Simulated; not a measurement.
# Varying the input for HfSeS

The reference input for the program (plane-wave DFT with PAW):

```yaml
crystal:
  lattice:
    - [3.7020407655, 0.0, 0.0]
    - [-1.8510203827, 3.2060613488, 0.0]
    - [0.0, 0.0, 6.2831612907]
  atoms:
    - { symbol: Hf, position: [0.66666667, 0.33333333, 0.98812109] }
    - { symbol: Se, position: [0.0, 0.0, 0.24248426] }
    - { symbol: S, position: [0.33333333, 0.66666667, 0.76939465] }
basis:
  ecutwfc: 420
kpoints:
  mp_grid: { grid: [6, 6, 4] }
hamiltonian:
  xc: pbe
scf:
  occupations: { method: gaussian, width: 0.1 }
output:
  forces: true
  stress: true
  eigenvalues: true
```

Command:

```bash
dft run input.yaml --threads 1 --pin off --max-ram 1331MiB --backend cpu --events-out ev --progress --plain --runs-dir out
```

The run converges in 7 SCF iterations on 24 irreducible k-points: pressure 1.89 GPa, largest force 0.298 eV/Å, gap on the sampled k-points 0.77 eV.

The inputs are trials, many of them unsound on purpose. Their numbers show the effect of the settings and aren't properties of the material. Each trial's input is given as a difference from the reference's; energies are extrapolated to zero smearing where there is one, and pressure is positive in compression.

Question: Trial 1:

```diff
 basis:
-  ecutwfc: 420
+  ecutwfc: 480
```

What happens?

Answer: The run converges in 7 SCF iterations on 24 irreducible k-points: energy 0.51 meV per atom below the reference, pressure 1.89 GPa, largest force 0.297 eV/Å, gap on the sampled k-points 0.77 eV.

Run times: of two timed runs behind this (PBE single point; inputs of 3 atoms), the shorter needed 11 s of wall time and the longer 14 s, on one thread (processor not recorded). The program was a development build.
